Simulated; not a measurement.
Runs of the program on AgI. The structure is cubic, space group F-43m (No. 216). Conventional cell: a = 6.473 Å, b = 6.473 Å, c = 6.473 Å, α = 90.00°, β = 90.00°, γ = 90.00°. Around I (site symmetry -43m) lie 4 Ag at 2.80 Å. Around Ag (site symmetry -43m) lie 4 I at 2.80 Å. Measurements of this composition are mostly on another form, of space group No. 229.

```csv
task,level,potentials or basis,k mesh,cutoff (eV),basis error allowed,gap on the mesh (eV),pressure (GPa),V0 of scaled cells (Å³/atom),B0 (GPa)
single point,HSE06,all-electron PAW datasets made for the crystal,6 × 6 × 6,290,-,2.49,2.1,-,-
equation of state,r2SCAN,"all-electron LAPW, scalar-relativistic",7 × 7 × 7,-,0.001 eV/atom,-,-,(a),(d)
band structure,PBEsol,"all-electron LAPW, scalar-relativistic",7 × 7 × 7,251,0.001 eV/atom,1.20,-0.3,-,-
band structure,LDA,"all-electron LAPW, scalar-relativistic",7 × 7 × 7,251,0.001 eV/atom,1.05,-2.1,-,-
equation of state,PBEsol,"all-electron LAPW, scalar-relativistic",7 × 7 × 7,-,0.001 eV/atom,-,-,(b),34
single point,PBE0,all-electron PAW datasets made for the crystal,6 × 6 × 6,290,-,(c),2.0,-,-
band structure,r2SCAN,"all-electron LAPW, scalar-relativistic",7 × 7 × 7,251,0.001 eV/atom,1.83,1.6,-,-
```

Alike in all rows: no spin polarisation; cell as given; smearing fermi-dirac 0.05 eV.

Q: Estimate the missing entries.

A: (a) 35.55; (b) 33.56; (c) 3.15; (d) 29.

Caveats: spin-orbit coupling is left out, which moves the levels of the heavy elements (some runs).

A k mesh can miss the band edges, and the runs leave out spin-orbit coupling on Ag, I.

The runs don't all hold the same shells in valence.

Runs at the PBE level aren't shown here.

Wall time of the runs with 2 atoms in the input: LDA band structure, 19 s; PBEsol band structure, 20 s; r2SCAN band structure, 25 s; PBEsol equation of state, 86 s; r2SCAN equation of state, 2 min; PBE0 single point, 13 min; HSE06 single point, 14 min. They ran on one thread of Intel Xeon at 2.7 GHz. Each time covers all that its run computed. The hosts were shared, so the times are rough. The program was a development build.
